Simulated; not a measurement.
# SiO₂: random displacements

All numbers below come from DFT PBE, scalar-relativistic, plane waves, PAW. Cutoff 420 eV, Γ-centred 6×6×4 k-points, Gaussian smearing of 0.05 eV. No spin polarisation. Energies are free energies at this smearing, counted from the undisturbed cell; pressure is positive in compression.

Reference structure (relaxed at this level):

```xyz
9
Lattice="5.0201 0.0000 0.0000 -2.5101 4.3476 0.0000 0.0000 0.0000 5.5090" Properties=species:S:1:pos:R:3 pbc="T T T"
Si    2.3922    0.0000    1.8363
Si   -1.1961    2.0717    3.6726
Si    1.3140    2.2759    0.0000
O     1.4386    1.1120    1.1318
O     3.3378    0.6899    2.9681
O     2.7538    2.5457    4.8044
O     0.2437    1.8019    4.3772
O    -1.0714    3.2356    2.5409
O     0.8277    3.6577    0.7046
```

The atoms are displaced (Å, in the unstrained cell):

| atom | ux | uy | uz |
| --- | --- | --- | --- |
| Si1 | 0.000 | 0.041 | -0.014 |
| Si2 | -0.027 | 0.028 | 0.003 |
| Si3 | 0.025 | -0.037 | 0.017 |
| O4 | 0.006 | 0.023 | 0.054 |
| O5 | -0.014 | -0.052 | 0.022 |
| O6 | -0.001 | -0.026 | -0.053 |
| O7 | 0.028 | 0.021 | -0.023 |
| O8 | -0.018 | 0.022 | 0.021 |
| O9 | 0.001 | -0.019 | -0.028 |

The cell is not strained.

(1) What are the energy change, the stress and the forces?

## Answers

(1) ΔE = 33.9 meV/atom; stress (xx, yy, zz, yz, xz, xy; compression positive) (-0.10, -0.33, 1.52, -1.27, -0.54, -2.19) GPa; gap on the mesh 5.52 eV.
```csv
atom,Fx (eV/Å),Fy,Fz
Si1,0.80,-2.70,0.74
Si2,2.30,-1.88,-1.48
Si3,-0.88,1.14,-1.19
O4,-0.54,0.55,-0.65
O5,0.74,1.48,0.52
O6,-1.63,0.45,2.15
O7,-0.60,-0.14,0.06
O8,0.29,0.51,-0.86
O9,-0.49,0.58,0.69
```

Cost: 1 run of about 0.19 core-minutes, on Intel Xeon 6975P-C (Granite Rapids) (shared hosts).